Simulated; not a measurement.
Geometry optimisation: input, command and trajectory.

```yaml
crystal:
  lattice:
    - [-5.7884259794, -5.7884259794, 5.7884259794]
    - [5.7884259794, 5.7884259794, 5.7884259794]
    - [-5.7884259794, 5.7884259794, -5.7884259794]
  atoms:
    - { symbol: Si, position: [0.5, 0.0, 0.5605262272] }
    - { symbol: Si, position: [-0.0100074381, 0.0, 0.4887550953] }
    - { symbol: Si, position: [0.5, 0.0, -0.0137757246], spin: 0.5 }
    - { symbol: Si, position: [-0.0146970806, 0.0, -0.0181723871] }
    - { symbol: Si, position: [0.5, 0.4899925619, 0.4887550953] }
    - { symbol: Si, position: [0.0146970806, 0.5146970806, 0.4965246935] }
    - { symbol: Si, position: [0.5, 0.4853029194, -0.0181723871] }
    - { symbol: Si, position: [0.0100074381, 0.5100074381, -0.0012374666] }
    - { symbol: I, position: [0.5, 0.0, 0.2224756822], spin: 0.5 }
    - { symbol: F, position: [-0.0055624162, 0.0, 0.1419378766] }
    - { symbol: F, position: [0.5, 0.0, 0.7168366123] }
    - { symbol: F, position: [-0.0091813651, 0.0, 0.6462748001] }
    - { symbol: F, position: [0.5, 0.4944375838, 0.1419378766] }
    - { symbol: F, position: [0.0091813651, 0.5091813651, 0.1554561652] }
    - { symbol: F, position: [0.5, 0.4908186349, 0.6462748001] }
    - { symbol: F, position: [0.0055624162, 0.5055624162, 0.6475002928] }
    - { symbol: F, position: [0.5, 0.1579564531, 0.5628223392] }
    - { symbol: F, position: [-0.0105340083, 0.15732384, 0.4893048731] }
    - { symbol: F, position: [0.5, 0.1585537058, -0.0128646447] }
    - { symbol: F, position: [-0.017089944, 0.1576525118, -0.0147074507] }
    - { symbol: F, position: [0.5, 0.6467092864, 0.4872857499] }
    - { symbol: F, position: [0.017089944, 0.6747424558, 0.5023824932] }
    - { symbol: F, position: [0.5, 0.6388484894, -0.0281464618] }
    - { symbol: F, position: [0.0105340083, 0.6678578483, -0.0001611185] }
    - { symbol: F, position: [0.1467092864, 0.0, 0.4872857499] }
    - { symbol: F, position: [0.6579564531, 0.0, 0.5628223392] }
    - { symbol: F, position: [0.1388484894, 0.0, -0.0281464618] }
    - { symbol: F, position: [0.6585537058, 0.0, -0.0128646447] }
    - { symbol: F, position: [0.1747424558, 0.517089944, 0.5023824932] }
    - { symbol: F, position: [0.65732384, 0.4894659917, 0.4893048731] }
    - { symbol: F, position: [0.1678578483, 0.5105340083, -0.0001611185] }
    - { symbol: F, position: [0.6576525118, 0.482910056, -0.0147074507] }
    - { symbol: F, position: [0.8532907136, 0.3532907136, 0.8405764635] }
    - { symbol: F, position: [0.3423474882, 0.3252575442, 0.8276400375] }
    - { symbol: F, position: [0.8611515106, 0.3611515106, 0.3330050488] }
    - { symbol: F, position: [0.34267616, 0.3321421517, 0.3319810331] }
    - { symbol: F, position: [0.8252575442, 0.8423474882, 0.8276400375] }
    - { symbol: F, position: [0.3414462942, 0.8414462942, 0.8285816495] }
    - { symbol: F, position: [0.8321421517, 0.84267616, 0.3319810331] }
    - { symbol: F, position: [0.3420435469, 0.8420435469, 0.4048658861] }
  host:
    lattice:
      - [-2.8942129897, 2.8942129897, 2.8942129897]
      - [2.8942129897, -2.8942129897, 2.8942129897]
      - [2.8942129897, 2.8942129897, -2.8942129897]
    atoms:
      - { symbol: Si, position: [0.0, 0.0, 0.0] }
      - { symbol: F, position: [0.0, 0.6853970932, 0.0] }
      - { symbol: F, position: [0.3146029068, 0.3146029068, 0.3146029068] }
      - { symbol: F, position: [0.0, 0.0, 0.6853970932] }
      - { symbol: F, position: [0.6853970932, 0.0, 0.0] }
total_charge: -1
basis:
  ecutwfc: 420
  xc_grid: 2
kpoints:
  mp_grid: { grid: [2, 2, 2], shift: [0.5, 0.5, 0.5] }
hamiltonian:
  xc: pbe
scf:
  occupations: { method: gaussian, width: 0.01 }
output:
  forces: true
  stress: false
  eigenvalues: true
  populations: true
  charged_corrections:
    defect_position: [0.5, 0.0, 0.15730145]
    epsilon: [[2.0026, 0.0, 0.0], [0.0, 2.0026, 0.0], [0.0, 0.0, 2.0026]]
magnetization:
  spin_polarized: true
relax:
  adjacent_minimum: "off"
  f_tol: 0.025
  max_steps: 45
```

```bash
dft run input.yaml --threads 4 --pin off --max-ram 6144MiB --backend cpu --events-out ev --progress --plain --runs-dir out
```

Method: DFT PBE, scalar-relativistic, plane waves, PAW.

The cell holds a point defect: I on a F site (c), charge −1.

Of 10 frames 5 are shown, positions in Å and forces in eV/Å; the SCF threshold varies from step to step.

```xyz
40
Lattice="-5.7884 -5.7884 5.7884 5.7884 5.7884 5.7884 -5.7884 5.7884 -5.7884" Properties=species:S:1:pos:R:3:forces:R:3 pbc="T T T" step=1 free_energy_over_end_meV_per_atom=12.15
Si   -6.1388    0.3504   -0.3504    0.1723   -0.1723    0.1723
Si   -2.7712    2.8870   -2.8870   -0.0244    0.0040   -0.0040
Si   -2.8145   -2.9740    2.9740    0.0882   -0.0882    0.0882
Si    0.1903   -0.0201    0.0201    0.0455    0.0093   -0.0093
Si   -2.8870    2.7712    2.9014   -0.0040    0.0244   -0.0040
Si    0.0201    5.7683    0.1903   -0.0093    0.0093    0.0455
Si    0.0201   -0.1903    5.8085   -0.0093   -0.0455   -0.0093
Si    2.9014    2.8870    3.0172   -0.0040    0.0040   -0.0244
I    -4.1820   -1.6064    1.6064   -0.4101    0.4101   -0.4101
F    -0.7894    0.8538   -0.8538   -0.1335    0.1027   -0.1027
F    -7.0436    1.2551   -1.2551   -0.1534    0.1534   -0.1534
F    -3.6878    3.7941   -3.7941   -0.1188    0.1122   -0.1122
F    -0.8538    0.7894    4.9346   -0.1027    0.1335   -0.1027
F     1.9944    3.7941    2.1007   -0.1122    0.1122   -0.1188
F    -3.7941    3.6878    1.9944   -0.1122    0.1188   -0.1122
F    -0.8538    6.6422   -0.7894   -0.1027    0.1027   -0.1335
F    -5.2377    1.2780    0.5507    0.1444    0.3168    0.1444
F    -1.8607    3.8039   -1.9826    0.1248    0.1178    0.1227
F    -1.9020   -2.0509    3.8865    0.2670    0.1954    0.2670
F     1.0966    0.9264    0.8988    0.0908    0.1069    0.1148
F    -1.9714    3.6698    3.8170    0.1064    0.0960    0.1064
F     0.8988    6.7148    1.0966    0.1148    0.1069    0.0908
F     0.9666    0.6408    6.7551    0.1011    0.0960    0.1011
F     3.8058    3.8039    3.9278    0.1227    0.1178    0.1248
F    -3.6698    1.9714   -1.9714   -0.0960   -0.1064    0.1064
F    -7.0664   -0.5507    0.5507   -0.3168   -0.1444    0.1444
F    -0.6408   -0.9666    0.9666   -0.0960   -0.1011    0.1011
F    -3.7375   -3.8865    3.8865   -0.1954   -0.2670    0.2670
F    -0.9264    4.8897    1.0966   -0.1069   -0.1148    0.0908
F    -3.8039    1.8607    3.8058   -0.1178   -0.1248    0.1227
F     1.9845    1.9826    3.9278   -0.1178   -0.1227    0.1248
F    -0.9264   -1.0966    6.6872   -0.1069   -0.0908    0.1148
F    -7.7598    1.9714    2.1186    0.1064   -0.1064   -0.0960
F    -4.8897    4.6918   -0.9264    0.1148   -0.0908   -0.1069
F    -4.8218   -0.9666    5.1476    0.1011   -0.1011   -0.0960
F    -1.9826    1.8607    1.9845    0.1227   -0.1248   -0.1178
F    -4.6918    4.8897    4.8621    0.0908   -0.1148   -0.1069
F    -1.9020    7.6904    2.0509    0.2670   -0.2670   -0.1954
F    -1.8607    1.9826    7.7729    0.1248   -0.1227   -0.1178
F     0.5507    5.2377    4.5105    0.1444   -0.1444   -0.3168
40
Lattice="-5.7884 -5.7884 5.7884 5.7884 5.7884 5.7884 -5.7884 5.7884 -5.7884" Properties=species:S:1:pos:R:3:forces:R:3 pbc="T T T" step=3 free_energy_over_end_meV_per_atom=9.96
Si   -6.1436    0.3552   -0.3552    0.4641   -0.4641    0.4641
Si   -2.7482    2.9075   -2.9075    0.0278    0.0112   -0.0112
Si   -2.7698   -3.0187    3.0187   -0.1931    0.1931   -0.1931
Si    0.2043   -0.0108    0.0108    0.0327    0.0263   -0.0263
Si   -2.9075    2.7482    2.8809   -0.0112   -0.0278   -0.0112
Si    0.0108    5.7776    0.2043   -0.0263    0.0263    0.0327
Si    0.0108   -0.2043    5.7993   -0.0263   -0.0327   -0.0263
Si    2.8809    2.9075    3.0403   -0.0112    0.0112    0.0278
I    -4.2114   -1.5770    1.5770   -0.0406    0.0406   -0.0406
F    -0.7718    0.8699   -0.8699    0.0307   -0.0350    0.0350
F    -7.0514    1.2630   -1.2630    0.0640   -0.0640    0.0640
F    -3.6847    3.8088   -3.8088    0.0335   -0.0412    0.0412
F    -0.8699    0.7718    4.9185    0.0350   -0.0307    0.0350
F     1.9796    3.8088    2.1037    0.0412   -0.0412    0.0335
F    -3.8088    3.6847    1.9796    0.0412   -0.0335    0.0412
F    -0.8699    6.6583   -0.7718    0.0350   -0.0350    0.0307
F    -5.2515    1.3215    0.5369   -0.0958    0.1817   -0.0958
F    -1.8351    3.8345   -2.0067   -0.0553   -0.0408   -0.0264
F    -1.8385   -2.0990    3.9499    0.0978    0.1232    0.0978
F     1.1110    0.9330    0.9005   -0.0545   -0.0375   -0.0057
F    -1.9812    3.6324    3.8072   -0.0438   -0.0515   -0.0438
F     0.9005    6.7215    1.1110   -0.0057   -0.0375   -0.0545
F     0.9550    0.6394    6.7435   -0.0397   -0.0466   -0.0397
F     3.7817    3.8345    3.9533   -0.0264   -0.0408   -0.0553
F    -3.6324    1.9812   -1.9812    0.0515    0.0438   -0.0438
F    -7.1099   -0.5369    0.5369   -0.1817    0.0958   -0.0958
F    -0.6394   -0.9550    0.9550    0.0466    0.0397   -0.0397
F    -3.6894   -3.9499    3.9499   -0.1232   -0.0978    0.0978
F    -0.9330    4.8879    1.1110    0.0375    0.0057   -0.0545
F    -3.8345    1.8351    3.7817    0.0408    0.0553   -0.0264
F     1.9539    2.0067    3.9533    0.0408    0.0264   -0.0553
F    -0.9330   -1.1110    6.6889    0.0375    0.0545   -0.0057
F    -7.7696    1.9812    2.1561   -0.0438    0.0438    0.0515
F    -4.8879    4.6774   -0.9330   -0.0057    0.0545    0.0375
F    -4.8334   -0.9550    5.1490   -0.0397    0.0397    0.0466
F    -2.0067    1.8351    1.9539   -0.0264    0.0553    0.0408
F    -4.6774    4.8879    4.8554   -0.0545    0.0057    0.0375
F    -1.8385    7.6269    2.0990    0.0978   -0.0978   -0.1232
F    -1.8351    2.0067    7.7424   -0.0553    0.0264    0.0408
F     0.5369    5.2515    4.4670   -0.0958    0.0958   -0.1817
40
Lattice="-5.7884 -5.7884 5.7884 5.7884 5.7884 5.7884 -5.7884 5.7884 -5.7884" Properties=species:S:1:pos:R:3:forces:R:3 pbc="T T T" step=5 free_energy_over_end_meV_per_atom=4.36
Si   -6.0536    0.2651   -0.2651    0.2438   -0.2438    0.2438
Si   -2.6981    2.9534   -2.9534   -0.0442    0.0116   -0.0116
Si   -2.7143   -3.0741    3.0741    0.2945   -0.2945    0.2945
Si    0.2919    0.0403   -0.0403    0.0634    0.0326   -0.0326
Si   -2.9534    2.6981    2.8350   -0.0116    0.0442   -0.0116
Si   -0.0403    5.8287    0.2919   -0.0326    0.0326    0.0634
Si   -0.0403   -0.2919    5.7481   -0.0326   -0.0634   -0.0326
Si    2.8350    2.9534    3.0903   -0.0116    0.0116   -0.0442
I    -4.3426   -1.4458    1.4458    0.1126   -0.1126    0.1126
F    -0.6508    0.9424   -0.9424    0.1986   -0.1813    0.1813
F    -6.9804    1.1919   -1.1919    0.3228   -0.3228    0.3228
F    -3.6921    3.8269   -3.8269    0.2244   -0.1899    0.1899
F    -0.9424    0.6508    4.8460    0.1813   -0.1986    0.1813
F     1.9615    3.8269    2.0964    0.1899   -0.1899    0.2244
F    -3.8269    3.6921    1.9615    0.1899   -0.2244    0.1899
F    -0.9424    6.7308   -0.6508    0.1813   -0.1813    0.1986
F    -5.2620    1.4470    0.5264   -0.2573   -0.3332   -0.2573
F    -1.7922    3.9049   -2.0677   -0.1975   -0.1731   -0.1592
F    -1.7206   -2.1882    4.0678   -0.5430   -0.2606   -0.5430
F     1.1865    0.9575    0.8926   -0.2073   -0.1744   -0.1643
F    -2.0034    3.5330    3.7850   -0.1823   -0.2053   -0.1823
F     0.8926    6.7459    1.1865   -0.1643   -0.1744   -0.2073
F     0.8829    0.5995    6.6713   -0.1320   -0.1212   -0.1320
F     3.7207    3.9049    3.9963   -0.1592   -0.1731   -0.1975
F    -3.5330    2.0034   -2.0034    0.2053    0.1823   -0.1823
F    -7.2354   -0.5264    0.5264    0.3332    0.2573   -0.2573
F    -0.5995   -0.8829    0.8829    0.1212    0.1320   -0.1320
F    -3.6002   -4.0678    4.0678    0.2606    0.5430   -0.5430
F    -0.9575    4.8958    1.1865    0.1744    0.1643   -0.2073
F    -3.9049    1.7922    3.7207    0.1731    0.1975   -0.1592
F     1.8835    2.0677    3.9963    0.1731    0.1592   -0.1975
F    -0.9575   -1.1865    6.6810    0.1744    0.2073   -0.1643
F    -7.7918    2.0034    2.2554   -0.1823    0.1823    0.2053
F    -4.8958    4.6019   -0.9575   -0.1643    0.2073    0.1744
F    -4.9055   -0.8829    5.1889   -0.1320    0.1320    0.1212
F    -2.0677    1.7922    1.8835   -0.1592    0.1975    0.1731
F    -4.6019    4.8958    4.8309   -0.2073    0.1643    0.1744
F    -1.7206    7.5091    2.1882   -0.5430    0.5430    0.2606
F    -1.7922    2.0677    7.6720   -0.1975    0.1592    0.1731
F     0.5264    5.2620    4.3414   -0.2573    0.2573    0.3332
40
Lattice="-5.7884 -5.7884 5.7884 5.7884 5.7884 5.7884 -5.7884 5.7884 -5.7884" Properties=species:S:1:pos:R:3:forces:R:3 pbc="T T T" step=8 free_energy_over_end_meV_per_atom=0.12
Si   -5.9824    0.1940   -0.1940    0.1147   -0.1147    0.1147
Si   -2.7248    2.9524   -2.9524   -0.0113   -0.0026    0.0026
Si   -2.7608   -3.0276    3.0276    0.0413   -0.0413    0.0413
Si    0.2618    0.0192   -0.0192   -0.0002   -0.0103    0.0103
Si   -2.9524    2.7248    2.8360    0.0026    0.0113    0.0026
Si   -0.0192    5.8077    0.2618    0.0103   -0.0103   -0.0002
Si   -0.0192   -0.2618    5.7692    0.0103    0.0002    0.0103
Si    2.8360    2.9524    3.0637    0.0026   -0.0026   -0.0113
I    -4.3297   -1.4587    1.4587    0.0587   -0.0587    0.0587
F    -0.6655    0.9215   -0.9215    0.0037    0.0043   -0.0043
F    -6.9092    1.1208   -1.1208   -0.1193    0.1193   -0.1193
F    -3.7542    3.7973   -3.7973    0.0164   -0.0158    0.0158
F    -0.9215    0.6655    4.8669   -0.0043   -0.0037   -0.0043
F     1.9912    3.7973    2.0343    0.0158   -0.0158    0.0164
F    -3.7973    3.7542    1.9912    0.0158   -0.0164    0.0158
F    -0.9215    6.7099   -0.6655   -0.0043    0.0043    0.0037
F    -5.2206    1.4129    0.5678   -0.0265   -0.0638   -0.0265
F    -1.8273    3.9229   -2.0920   -0.0135   -0.0047   -0.0055
F    -1.7865   -2.1642    4.0019   -0.0347    0.0321   -0.0347
F     1.1515    0.9332    0.9073   -0.0062   -0.0006    0.0011
F    -1.9843    3.5011    3.8041   -0.0198   -0.0244   -0.0198
F     0.9073    6.7217    1.1515    0.0011   -0.0006   -0.0062
F     0.8975    0.6330    6.6860   -0.0081   -0.0072   -0.0081
F     3.6964    3.9229    3.9611   -0.0055   -0.0047   -0.0135
F    -3.5011    1.9843   -1.9843    0.0244    0.0198   -0.0198
F    -7.2013   -0.5678    0.5678    0.0638    0.0265   -0.0265
F    -0.6330   -0.8975    0.8975    0.0072    0.0081   -0.0081
F    -3.6242   -4.0019    4.0019   -0.0321    0.0347   -0.0347
F    -0.9332    4.8811    1.1515    0.0006   -0.0011   -0.0062
F    -3.9229    1.8273    3.6964    0.0047    0.0135   -0.0055
F     1.8655    2.0920    3.9611    0.0047    0.0055   -0.0135
F    -0.9332   -1.1515    6.6957    0.0006    0.0062    0.0011
F    -7.7728    1.9843    2.2873   -0.0198    0.0198    0.0244
F    -4.8811    4.6369   -0.9332    0.0011    0.0062    0.0006
F    -4.8909   -0.8975    5.1555   -0.0081    0.0081    0.0072
F    -2.0920    1.8273    1.8655   -0.0055    0.0135    0.0047
F    -4.6369    4.8811    4.8552   -0.0062   -0.0011    0.0006
F    -1.7865    7.5750    2.1642   -0.0347    0.0347   -0.0321
F    -1.8273    2.0920    7.6540   -0.0135    0.0055    0.0047
F     0.5678    5.2206    4.3755   -0.0265    0.0265    0.0638
40
Lattice="-5.7884 -5.7884 5.7884 5.7884 5.7884 5.7884 -5.7884 5.7884 -5.7884" Properties=species:S:1:pos:R:3:forces:R:3 pbc="T T T" step=10 free_energy_over_end_meV_per_atom=0.00
Si   -5.9660    0.1775   -0.1775   -0.0078    0.0078   -0.0078
Si   -2.7232    2.9628   -2.9628    0.0119    0.0031   -0.0031
Si   -2.7525   -3.0359    3.0359    0.0044   -0.0044    0.0044
Si    0.2651    0.0218   -0.0218   -0.0027    0.0060   -0.0060
Si   -2.9628    2.7232    2.8256   -0.0031   -0.0119   -0.0031
Si   -0.0218    5.8102    0.2651   -0.0060    0.0060   -0.0027
Si   -0.0218   -0.2651    5.7667   -0.0060    0.0027   -0.0060
Si    2.8256    2.9628    3.0652   -0.0031    0.0031    0.0119
I    -4.3063   -1.4821    1.4821    0.0027   -0.0027    0.0027
F    -0.6474    0.9316   -0.9316    0.0011   -0.0016    0.0016
F    -6.8984    1.1100   -1.1100    0.0040   -0.0040    0.0040
F    -3.7758    3.7927   -3.7927   -0.0022    0.0019   -0.0019
F    -0.9316    0.6474    4.8568    0.0016   -0.0011    0.0016
F     1.9958    3.7927    2.0126   -0.0019    0.0019   -0.0022
F    -3.7927    3.7758    1.9958   -0.0019    0.0022   -0.0019
F    -0.9316    6.7200   -0.6474    0.0016   -0.0016    0.0011
F    -5.2064    1.3965    0.5821   -0.0001    0.0056   -0.0001
F    -1.8287    3.9460   -2.1145   -0.0046    0.0019    0.0025
F    -1.7840   -2.1619    4.0044   -0.0032   -0.0108   -0.0032
F     1.1542    0.9290    0.9120    0.0012    0.0003    0.0034
F    -1.9843    3.4713    3.8041    0.0037    0.0012    0.0037
F     0.9120    6.7174    1.1542    0.0034    0.0003    0.0012
F     0.8877    0.6435    6.6762    0.0015    0.0008    0.0015
F     3.6739    3.9460    3.9597    0.0025    0.0019   -0.0046
F    -3.4713    1.9843   -1.9843   -0.0012   -0.0037    0.0037
F    -7.1850   -0.5821    0.5821   -0.0056    0.0001   -0.0001
F    -0.6435   -0.8877    0.8877   -0.0008   -0.0015    0.0015
F    -3.6265   -4.0044    4.0044    0.0108    0.0032   -0.0032
F    -0.9290    4.8764    1.1542   -0.0003   -0.0034    0.0012
F    -3.9460    1.8287    3.6739   -0.0019    0.0046    0.0025
F     1.8425    2.1145    3.9597   -0.0019   -0.0025   -0.0046
F    -0.9290   -1.1542    6.7004   -0.0003   -0.0012    0.0034
F    -7.7728    1.9843    2.3171    0.0037   -0.0037   -0.0012
F    -4.8764    4.6342   -0.9290    0.0034   -0.0012   -0.0003
F    -4.9007   -0.8877    5.1450    0.0015   -0.0015   -0.0008
F    -2.1145    1.8287    1.8425    0.0025    0.0046   -0.0019
F    -4.6342    4.8764    4.8595    0.0012   -0.0034   -0.0003
F    -1.7840    7.5724    2.1619   -0.0032    0.0032    0.0108
F    -1.8287    2.1145    7.6309   -0.0046   -0.0025   -0.0019
F     0.5821    5.2064    4.3919   -0.0001    0.0001   -0.0056
```

Time: 3.6 min on 4 threads of Intel(R) Xeon(R) Platinum 8488C (Sapphire Rapids), with other jobs on the host, peak memory 2.8 GiB.

Spin-orbit coupling is left out, which matters for the bands of heavy elements.